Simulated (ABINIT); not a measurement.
The system is Te2Pd (Merenskyite).

```
CELL_PARAMETERS angstrom
4.03650 0.00000 0.00000
-2.01825 3.49571 0.00000
0.00000 0.00000 5.12620
ATOMIC_POSITIONS crystal
Te 0.66667 0.33333 0.75000
Te 0.33333 0.66667 0.25000
Pd 0.00000 0.00000 0.00000
```

| Item | Value |
| --- | --- |
| Program | ABINIT 10.8.3 (patched build) |
| Task | single point |
| Functional | PBE |
| Potentials or basis | JTH PAW PBE v2.0 |
| Cutoff | 599 eV |
| k mesh | 8 × 8 × 5 |
| Occupations | fermi-dirac, width 0.05 eV |
| Spin | no spin polarisation |

On this cell: pressure 7.8 GPa; largest force 1.080 eV/Å; band gap on the k mesh none (metal or under the smearing width).

The same run follows on a disturbed copy (atoms moved at random, drawn with an rms of 0.05 Å):

```xyz
3
Lattice="4.0365 0.0000 0.0000 -2.0183 3.4957 0.0000 0.0000 0.0000 5.1262" Properties=species:S:1:pos:R:3 pbc="T T T"
Te    2.0611    1.1693    3.8206
Te    0.0439    2.2903    1.3198
Pd   -0.0014   -0.0163    0.0462
```

What does the disturbed cell give?

The energy (extrapolated to zero smearing) moves by -12.4 meV/atom; pressure 6.6 GPa; largest force 1.023 eV/Å; band gap on the k mesh none (metal or under the smearing width).

Forces on the atoms (eV/Å):
```
Te  -0.228 -0.066 -0.610
Te  -0.275  0.108  0.979
Pd   0.502 -0.043 -0.369
```

Stress tensor (GPa, compression positive):
```
 6.68  0.13 -0.10
 0.13  7.53  0.49
-0.10  0.49  5.49
```

Caveats: the cell's inner coordinates are idealised or old, which leaves forces on the atoms.

Of two timed runs behind this (PBE single point; inputs of 3 atoms), the shorter needed 2 min of wall time and the longer 8.3 min, on one thread of Arm Neoverse V1. Launch command: `abinit run.abi > log 2>&1`. The hosts were shared with other jobs, which can slow a run.
